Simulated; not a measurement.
Alloying Ge with Si

These are results of an electronic-structure code, DFT PBEsol, scalar-relativistic, plane waves, PAW, not measurements. Settings: 420 eV cutoff, 10×6×6 k-mesh, Gaussian smearing of 0.10 eV, no spin polarisation.

The relaxed crystal:

```xyz
8
Lattice="1.9985 3.4615 0.0000 0.0000 0.0000 6.5964 5.9955 -3.4615 0.0000" Properties=species:S:1:pos:R:3 pbc="T T T"
Ge    1.9985    1.1538    0.4150
Ge    3.9970   -2.3077    0.4150
Ge    5.9955   -1.1538    3.7132
Ge    1.9985   -1.1538    3.7132
Ge    1.9985    1.1538    2.8832
Ge    3.9970   -2.3077    2.8832
Ge    5.9955   -1.1538    6.1814
Ge    1.9985   -1.1538    6.1814
```

Si takes some of the 8 Ge sites (atoms counted from 1 in the order above); cell and atoms are relaxed within the symmetry of each ordered start. The mixing energy is per mixed site over the two end members in this structure and cell, which needn't be the stable phases, so a gain doesn't show that the mixture is stable. These are small ordered cells, not random alloys. Gaps are Kohn–Sham gaps over the whole zone.

Q: Give the relaxed cell with Si on sites 3 4 5 7.

A:
```xyz
8
Lattice="1.9514 3.3799 0.0000 -0.0001 0.0001 6.4486 5.8551 -3.3804 -0.0001" Properties=species:S:1:pos:R:3 pbc="T T T"
Ge    1.9254    1.1416    0.4351
Ge    3.9298   -2.2689    0.3820
Si    5.8788   -1.1408    3.6527
Si    1.9274   -1.1128    3.6034
Si    1.9449    1.1304    2.8476
Ge    3.9091   -2.2569    2.8441
Si    5.8622   -1.1312    6.0169
Ge    1.9453   -1.1231    6.0123
```
Mixing energy 10.8 meV/site, space group Pm (6).

Cost: 8 runs of about 20 core-minutes in all, on Intel Xeon 6975P-C (Granite Rapids) (shared hosts).